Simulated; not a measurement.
## Trial structures of TiAl₂: starts and ends

Computed with DFT PBE, scalar-relativistic, plane waves, PAW. All cells share a 420 eV cutoff and Γ-centred k meshes spaced at most about 0.3 Å⁻¹ (about 0.25 or finer for metals, 2π included). Collinear spin in cells that started with moments and kept them past the coarse steps, no spin elsewhere.

Each guess was relaxed in cell and atoms at zero pressure, within the symmetry of its start. Temperature and zero-point effects are left out. Coordination counts all near atoms (those within 1.25 times the shortest distance at each site; a plus sign parts nearer from farther groups; a slash parts the counts of unlike sites).

```tsv
guess	made from	start group	V start (Å³/atom)	end group	V end (Å³/atom)	coordination at the end	gap on mesh (eV)	largest moment (μB)	E over the lowest end (meV/atom)
1	random cell	Pmmm	18.6	Pmmm	18.6	Ti 8, Al 7	0	-	663
2	random cell	P4_2/mnm	16.5	P4_2/mnm	23.3	Ti 6, Al 4	0	-	1156
3	a cell as deposited in COD	Cmmm	16.1	Cmmm	16.0	Ti 12, Al 12	0	-	0
4	random cell	P-6m2	17.8	P-6m2	16.8	Ti 11, Al 11/14	0	0.6	464
5	random cell	P4/mmm	17.7	?	?	?	?	?	?
```

Guess 5 as it starts:

```
Ti Al
1.0
     4.11558    0.00000    0.00000
     0.00000    4.11558    0.00000
     0.00000    0.00000    6.26535
Ti Al
2 4
Direct
  0.50000 0.00000 0.00000
  0.00000 0.50000 0.00000
  0.00000 0.00000 0.00000
  0.50000 0.50000 0.20564
  0.50000 0.50000 0.79436
  0.00000 0.00000 0.50000
```

Q: Fill in the missing row: what does this guess relax into, and where does it rank?

A: It ends in space group P4/mmm (No. 123), with a = 4.973 Å, c = 5.076 Å, 20.9 Å³/atom and no gap, without spin. It lies 0.91 eV/atom over the lowest end, above guess 1 and below guess 2. Counting all near atoms, this end has Ti 2+4, Al 2/6 and the lowest (guess 3) has Ti 12, Al 12.

```xyz
6
Lattice="4.9732 0.0000 0.0000 0.0000 4.9732 0.0000 0.0000 0.0000 5.0758" Properties=species:S:1:pos:R:3 pbc="T T T"
Ti    2.4866    0.0000    0.0000
Ti    0.0000    2.4866    0.0000
Al    0.0000    0.0000    0.0000
Al    2.4866    2.4866    1.2576
Al    2.4866    2.4866    3.8182
Al    0.0000    0.0000    2.5379
```

Formation energies are uncorrected and refer to the elements' standard structures at the same level.

Q: Is the lowest end bound against the elements?

A: Yes: its formation energy is −0.43 eV/atom. Whether it is stable depends on the other phases of the system, which aren't compared here.

The magnetic state reached may not be the lowest. With atoms moved at random, Cmmm came back. Other cells relaxed within their symmetry can be saddle points. Some types were kept out of the candidates beforehand, so the set may lack a known form.

Energy rises with final volume through all five ends, as expected for an intermetallic held together by delocalised sp electrons and Ti d-Al p hybridisation, which favour dense packing with many unlike neighbours. The Cmmm end fits the ordered, fcc-derived structures typical of Al-rich titanium aluminides. Neighbour count alone doesn't set the ranking: guess 4 is also highly coordinated yet lies 464 meV/atom higher, so site geometry and chemical order probably matter too.

Guess 5 shows how symmetry can trap an open framework. Its shortest Ti-Al contact is fixed at half the a axis, so relieving the initial compression stretches the whole basal plane and leaves the structure poorly packed. Set against the formation energy of the Cmmm end, the other four all lie above the elements, guess 4 only slightly, so none is a credible competing phase. The more telling rival would be the tetragonal HfGa₂-type structure, known for TiAl₂ and also fcc-derived, which differs mainly in how Ti and Al are ordered.

Run times: 5 of the runs behind this (PBE cell relaxation; inputs of 3 to 6 atoms) took 68 s to 2.4 min of wall time each (median 73 s), on one thread of Arm Neoverse V1. Launch command: `dft run input.yaml --threads 1 --pin off --max-ram 2560MiB --backend cpu --events-out ev --progress --plain --runs-dir out`. The hosts were shared, so the times are rough. The program was a development build.
